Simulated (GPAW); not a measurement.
# NiS (P6_3/mmc) in GPAW: single point with PBEsol

Aim: the single point of NiS with PBEsol.

All numbers are computed with GPAW 26.7.0; they aren't measurements. Logs are shortened: lines on timing, memory, paths and dates and some standing lists are left out, and cuts for length are marked. The log counts tension as positive stress, the text compression.

## 1. The crystal as given

It takes space group P6_3/mmc (No. 194, hexagonal). Conventional cell: a = 3.425 Å, b = 3.425 Å, c = 5.340 Å, α = 90.00°, β = 90.00°, γ = 120.00°. Ni (site symmetry -3m) is surrounded by 6 S at 2.39 Å and 2 Ni at 2.67 Å. S (site symmetry -6m2) has 6 Ni at 2.39 Å as nearest neighbours.

## 2. Single point, PBEsol, collinear spin, ferromagnetic start

File run.py:

```python
from ase import Atoms
from ase.dft.bandgap import bandgap
from ase.io import write
from ase.units import GPa
from gpaw import GPAW, PW, setup_paths

setup_paths.insert(0, '.')

atoms = Atoms(['Ni', 'Ni', 'S', 'S'],
              cell=[[3.425, 0.0, 0.0],
                    [-1.7125, 2.966137008, 0.0],
                    [0.0, 0.0, 5.34]],
              scaled_positions=[[0.0, 0.0, 0.5],
                                [0.0, 0.0, 0.0],
                                [0.6666666667, 0.3333333333, 0.75],
                                [0.3333333333, 0.6666666667, 0.25]],
              pbc=True)
atoms.set_initial_magnetic_moments([2.0, 2.0, 0.0, 0.0])

calc = GPAW(mode=PW(450),
            xc='PBEsol',
            kpts={'size': (7, 7, 4), 'gamma': True},
            occupations={'name': 'fermi-dirac', 'width': 0.05},
            nbands=39,
            maxiter=120,
            txt='gpaw.txt')
atoms.calc = calc
energy = atoms.get_potential_energy()
forces = atoms.get_forces()
stress = atoms.get_stress()
calc.write('gs.gpw')
write('result.traj', atoms)
print(f'Energy: {energy:.6f} eV')
print('Forces (eV/A):')
print(forces.round(4))
print('Stress (GPa):', (stress / GPa).round(3))
print('Moments:', calc.get_magnetic_moments().round(3))
print('Fermi level:', round(calc.get_fermi_level(), 4), 'eV')
print(f'Gap: {bandgap(calc)[0]:.4f} eV, direct: {bandgap(calc, direct=True)[0]:.4f} eV')
```

Potentials or basis: PAW data sets generated in the run's folder for this functional, pw.

The run is started by

```bash
$ gpaw-setup -f PBEsol Ni S
$ OMP_NUM_THREADS=1 python run.py
```

gpaw.txt:

```text
__  _  _
 | _ |_)|_||  |
 |__||  | ||/\| - 26.7.0

Input parameters:
  mode=PW(ecut=450.00000000000006),
  kpts=MonkhorstPack(size=(7, 7, 4), gamma=True),
  maxiter=120,
  nbands=39,
  occupations=Occupations(name='fermi-dirac', width=0.05),
  xc=XC(name='PBEsol')

Diagonalizing LCAO Hamiltonian
Converting LCAO to pw mode

            S

       NiS

       Ni

Atoms  # Å, Bohr magnetons
|   | symbol |         x |        y |        z |    initial magnetic moments |
|---|--------|-----------|----------|----------|-----------------------------|
| 0 |     Ni |  0.000000 | 0.000000 | 2.670000 | ( 0.0000,  0.0000,  2.0000) |
| 1 |     Ni |  0.000000 | 0.000000 | 0.000000 | ( 0.0000,  0.0000,  2.0000) |
| 2 |      S |  1.712500 | 0.988712 | 4.005000 | ( 0.0000,  0.0000,  0.0000) |
| 3 |      S | -0.000000 | 1.977425 | 1.335000 | ( 0.0000,  0.0000,  0.0000) |

Unit cell  # Å
| periodic |         x |        y |        z |  lengths |     angles |
|----------|-----------|----------|----------|----------|------------|
|      yes |  3.425000 | 0.000000 | 0.000000 | 3.425000 |  90.000000 |
|      yes | -1.712500 | 2.966137 | 0.000000 | 3.425000 |  90.000000 |
|      yes |  0.000000 | 0.000000 | 5.340000 | 5.340000 | 120.000000 |

Number of symmetries: 12
Symmetry operations  # r_c * U_cc + t_c -> r_c
|    | kind |            matrix            |
|----|------|------------------------------|
|  0 |  σ   |  1, 1, 0,  0,-1, 0,  0, 0, 1 |
|  1 |  S6  |  1, 1, 0, -1, 0, 0,  0, 0,-1 |
|  2 |  E   |  1, 0, 0,  0, 1, 0,  0, 0, 1 |
|  3 |  C2  |  1, 0, 0, -1,-1, 0,  0, 0,-1 |
|  4 |  C2  |  0, 1, 0,  1, 0, 0,  0, 0,-1 |
|  5 |  C3  |  0, 1, 0, -1,-1, 0,  0, 0, 1 |
|  6 |  S6  |  0,-1, 0,  1, 1, 0,  0, 0,-1 |
|  7 |  σ   |  0,-1, 0, -1, 0, 0,  0, 0, 1 |
|  8 |  σ   | -1, 0, 0,  1, 1, 0,  0, 0, 1 |
|  9 |  i   | -1, 0, 0,  0,-1, 0,  0, 0,-1 |
| 10 |  C3  | -1,-1, 0,  1, 0, 0,  0, 0, 1 |
| 11 |  C2  | -1,-1, 0,  0, 1, 0,  0, 0,-1 |

BZ-sampling:
  Number of BZ points: 196
  Number of IBZ points: 28

  Monkhorst-Pack size: [7, 7, 4]
  Monkhorst-Pack shift: [0.0, 0.0, 0.125]

K-points  # in reciprocal-cell coordinates
|     |                                coordinates |     weight |
|-----|--------------------------------------------|------------|
|   0 | (  0.00000000,   0.00000000,   0.00000000) | 0.00510204 |
|   1 | (  0.00000000,   0.00000000,   0.25000000) | 0.01020408 |
|   2 | (  0.00000000,   0.00000000,   0.50000000) | 0.00510204 |
|   3 | (  0.14285714,   0.00000000,  -0.25000000) | 0.03061224 |
|   4 | (  0.14285714,   0.00000000,   0.00000000) | 0.03061224 |
|   5 | (  0.14285714,   0.00000000,   0.25000000) | 0.03061224 |
|   6 | (  0.14285714,   0.00000000,   0.50000000) | 0.03061224 |
|   7 | (  0.28571429,  -0.14285714,   0.00000000) | 0.03061224 |
|   8 | (  0.28571429,  -0.14285714,   0.25000000) | 0.06122449 |
|   9 | (  0.28571429,  -0.14285714,   0.50000000) | 0.03061224 |
| ... |                                            |            |
|  27 | (  0.42857143,   0.42857143,   0.50000000) | 0.03061224 |

Plane wave coefficients: 1190
Cutoff: 450.00000000000006 eV

Spin-components: 2 (collinear spins)
Bands:           39
Projectors:      22
Spin-degeneracy: 1
Datatype:        complex128

Parallelization:
  kpt:    1
  domain: 1
  band:   1

Density:
  Valence electrons: 44.0
  Components: 2
  Grid points: [18 18 27]
  Charge: 0.0  # |e|

Potential:
  Grid points: [18 18 27]

species:
  Ni:
    name:    Nickel
    Z:       28.0
    valence: 16
    core:    12
    charge:  0.0  # [|e|]
    compensation charges:
      type: gauss
      rc: 0.36  # [Å]
      lmax: 2
    cutoffs:
      filter: 2.14  # [Å]
      core: 1.98  # [Å]
    projectors
    | kind |    occ | energy [eV] | rcut [Å] |
    |------|--------|-------------|----------|
    |   4s |  2.000 |      -5.661 |    1.164 |
    |   3p |  6.000 |     -71.261 |    1.207 |
    |   4p |  0.000 |      -1.193 |    1.207 |
    |   3d |  8.000 |      -8.901 |    1.138 |
    |    s |        |      21.550 |    1.164 |
    |    d |        |      18.310 |    1.138 |

    Using partial waves for Ni as LCAO basis

  S:
    name:    Sulfur
    Z:       16.0
    valence: 6
    core:    10
    charge:  0.0  # [|e|]
    compensation charges:
      type: gauss
      rc: 0.24  # [Å]
      lmax: 2
    cutoffs:
      filter: 1.77  # [Å]
      core: 1.66  # [Å]
    projectors
    | kind |    occ | energy [eV] | rcut [Å] |
    |------|--------|-------------|----------|
    |   3s |  2.000 |     -17.192 |    0.974 |
    |   3p |  4.000 |      -6.978 |    0.979 |
    |    s |        |      10.020 |    0.974 |
    |    p |        |      20.234 |    0.979 |
    |    d |        |       0.000 |    0.900 |

    Using partial waves for S as LCAO basis

Reference energy: -104345.576320  # eV

eigensolver:
  PPCG
  Converge bands: occupied
  niter=2

density mixing:
  MSR1-Mixer
  Pratt-step length: 0.05
  Maximum mixing coefficient: 0.75
  Old densities: 10
  SVD Regularization: 0.005
  Good broyden scale: 1.0
  Trust region scale: 1.0
  Backstep threshold: 4.0
  History deletion threshold: 6.0
  Fourier metric: weight=20.0, sigma=0.015

occupation numbers:
  Fermi-Dirac:
    width: 0.0500  # eV

poisson solver:
  ecut: 3600.0000000000005  # eV

xc functional:
  name: PBEsol with 2 nearest neighbor stencil

convergence criteria:
- Maximum [total energy] change in last 3 cyles: 0.0005 eV / valence electron
- Maximum integral of absolute [dens]ity change: 0.0001 electrons / valence electron
- Maximum integral of absolute [eigenst]ate change: 4e-08 eV^2 / valence electron
maximum number of iterations: 120

SCF iterations
|iter     | |      energy | eigst |  dens |  magmom |
|---------|-|-------------|-------|-------|---------|
|iter:   1| |  -25.467863 | +0.53 |       |  +4.0019|
|iter:   2| |  -25.224786 | -1.01 | -0.88 |  +3.8586|
|iter:   3| |  -25.313225 | -2.49 | -0.99 |  +3.1806|
|iter:   4| |  -25.621834 | -2.63 | -1.16 |  +2.0402|
|iter:   5| |  -26.117492 | -2.52 | -1.53 |  +0.8081|
|iter:   6| |  -25.841836 | -2.71 | -1.40 |  +0.8144|
|iter:   7| |  -25.838294 | -3.41 | -1.71 |  +0.4453|
|iter:   8| |  -25.853401c| -3.54 | -1.94 |  +0.2840|
|iter:   9| |  -25.859683c| -4.04 | -2.26 |  +0.0554|
|iter:  10| |  -25.859333c| -4.72 | -2.54 |  +0.0075|
|iter:  11| |  -25.859391c| -5.51 | -2.93 |  +0.0168|
|iter:  12| |  -25.859381c| -6.65 | -3.46 |  +0.0142|
|iter:  13| |  -25.859396c| -6.80 | -3.77 |  +0.0039|
|iter:  14| |  -25.859397c| -7.42c| -4.11c|  -0.0014|

Converged in 14 steps
Energy contributions relative to reference atoms: (reference = -104345.576320)

Energy contributions:
  Kinetic:          20.705074
  Coulomb:         -15.694697
  Zero:              0.277573
  External:          0.000000
  Xc:              -31.135586
  Entropy:          -0.023521
  Spinorbit:         0.000000
  ----------------------------
  Free energy:     -25.871158
  Extrapolated:    -25.859397

dipole moment: (-6.913958, -11.975326, -10.779715)  # |e|*Ang

Total magnetic moment: (0.000000, 0.000000, -0.001361)

Local magnetic moments
|        x |        y |         z |
|----------|----------|-----------|
| 0.000000 | 0.000000 |  0.005706 |  # Ni   0
| 0.000000 | 0.000000 | -0.006750 |  # Ni   1
| 0.000000 | 0.000000 | -0.000143 |  # S    2
| 0.000000 | 0.000000 | -0.000143 |  # S    3

Fermi level: 8.499
Eigenvalues  # (at kpt = [0.000, 0.000, 0.000])
| band index |      eig [eV] | occ [0-1] |      eig [eV] | occ [0-1] |
|------------|---------------|-----------|---------------|-----------|
|          0 |       -55.136 |     1.000 |       -55.136 |     1.000 |
|        ... |               |           |               |           |
|         14 |         6.222 |     1.000 |         6.221 |     1.000 |
|         15 |         6.222 |     1.000 |         6.221 |     1.000 |
|         16 |         6.957 |     1.000 |         6.957 |     1.000 |
|         17 |         6.957 |     1.000 |         6.957 |     1.000 |
|         18 |         7.079 |     1.000 |         7.079 |     1.000 |
|         19 |         7.080 |     1.000 |         7.079 |     1.000 |
[... 8 lines left out ...]
|         28 |        18.626 |     0.000 |        18.626 |     0.000 |
|         29 |        19.058 |     0.000 |        19.058 |     0.000 |
|        ... |               |           |               |           |
|         38 |        22.910 |     0.000 |        22.910 |     0.000 |

No gap
No difference between direct/indirect transitions

Forces  # eV/Ang
|        x |        y |        z |
|----------|----------|----------|
| -0.00000 |  0.00000 |  0.00000 |  # Ni   0
|  0.00000 |  0.00000 |  0.00000 |  # Ni   1
|  0.00000 | -0.00000 |  0.00049 |  # S    2
|  0.00000 |  0.00000 | -0.00049 |  # S    3

Stress tensor  # eV/Ang^3
|         x |         y |         z |
|-----------|-----------|-----------|
|  0.039813 | -0.000000 |  0.000000 |
| -0.000000 |  0.039813 | -0.000000 |
|  0.000000 | -0.000000 |  0.068375 |

# Writing to gs.gpw (mode='')
```

Run time: 94 s. Hardware: 1 thread of Arm Neoverse V1, shared host; peak memory 0.19 GiB.

What came out:

```
Free energy            : -25.8712 eV
Pressure               : -7.9 GPa
Band gap on the k mesh : none (metal or under the smearing width)
Net moment             : 0.00 μB per cell
```

Stress tensor (GPa, compression positive):
```
 -6.38   0.00   0.00
  0.00  -6.38   0.00
  0.00   0.00 -10.95
```

Levels at points of the mesh, in eV from the Fermi level:
Spin up:
| k point | band 18 | band 19 | band 20 | band 21 | band 22 | band 23 | band 24 | band 25 | band 26 | band 27 |
| --- | --- | --- | --- | --- | --- | --- | --- | --- | --- | --- |
| (0.00, 0.00, 0.00) | -1.54 | -1.42 | -1.42 | -0.92 | -0.36 | 1.63 | 1.63 | 3.56 | 4.22 | 6.66 |
| (0.00, 0.00, 0.50) | -2.01 | -1.53 | -1.52 | 0.63 | 0.63 | 0.63 | 0.63 | 5.24 | 5.24 | 7.37 |
Spin down:
| k point | band 20 | band 21 | band 22 | band 23 | band 24 | band 25 |
| --- | --- | --- | --- | --- | --- | --- |
| (0.00, 0.00, 0.00) | -1.42 | -0.92 | -0.36 | 1.63 | 1.63 | 3.56 |
| (0.00, 0.00, 0.50) | -1.52 | 0.62 | 0.62 | 0.63 | 0.63 | 5.24 |

Caveat: the cutoff is short for stress and forces, so pressures can be off by a GPa or more; the starting moments collapsed, and a magnetic state may lie lower; the stock nickel data set gives pressures a few GPa off other programs.
